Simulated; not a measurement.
Rb₂PdC₂: do energies and stresses tell the same story?

Level of theory: DFT LDA, scalar-relativistic, plane waves, PAW.

Plane waves to 420 eV, a k mesh through Γ of 6×6×6 on the computed 5-atom cell and Gaussian smearing (0.02 eV); no spin polarisation.

Relaxed cell: P-3m1, a = 5.205 Å, b = 5.205 Å, c = 5.196 Å, α = 90.00°, β = 90.00°, γ = 120.00°, 5 atoms in the primitive cell. Whether it is the stable form of this composition wasn't checked.

Energies at zero smearing and pressures from the stress tensor, at volumes with shape and atoms relaxed:
```
V (Å³/atom) E − E(first) (meV/atom) P (GPa)
     21.455                     0.00     5.33
     22.187                   -20.31     3.62
     22.918                   -33.51     2.20
     23.650                   -40.73     1.01
     24.381                   -42.97     0.00
     25.113                   -41.02    -0.84
     25.844                   -35.59    -1.53
     26.819                   -23.89    -2.29
```

Check P = −dE/dV between neighbouring volumes, and get the bulk modulus from the pressures alone.

With 1 eV/Å³ = 160.2 GPa:
```csv
middle V (Å³/atom),−ΔE/ΔV (GPa),mean P (GPa)
21.821,4.449,4.477
22.553,2.892,2.911
23.284,1.582,1.602
24.015,0.490,0.504
24.747,-0.428,-0.416
25.478,-1.188,-1.184
26.332,-1.923,-1.912
```

The two differ by 0.03 GPa at most. The mean of two end pressures misses the average over a step by about ΔV² P″/12, up to 0.02 GPa here; with that taken off 0.01 GPa remains. Around V = 24.381 Å³/atom, the two neighbours give B = −V ΔP/ΔV = 24.381 × 1.84 / 1.463 = 30.7 GPa, against B0 = 30.4 GPa from the Birch–Murnaghan fit of the energies.

Wall time of the runs with 5 atoms in the input, where recorded: LDA fixed-volume relaxation (7 runs), 25 to 31 s each on one thread of Intel Xeon Platinum 8375C (Ice Lake); LDA cell relaxation, 55 s on one thread of Intel Xeon at 2.5 GHz (Skylake/Cascade Lake); LDA single point, 73 s on one thread of Intel Xeon Platinum 8375C (Ice Lake). Each time covers all that its run computed. The hosts were shared, so the times are rough. The program was a development build.
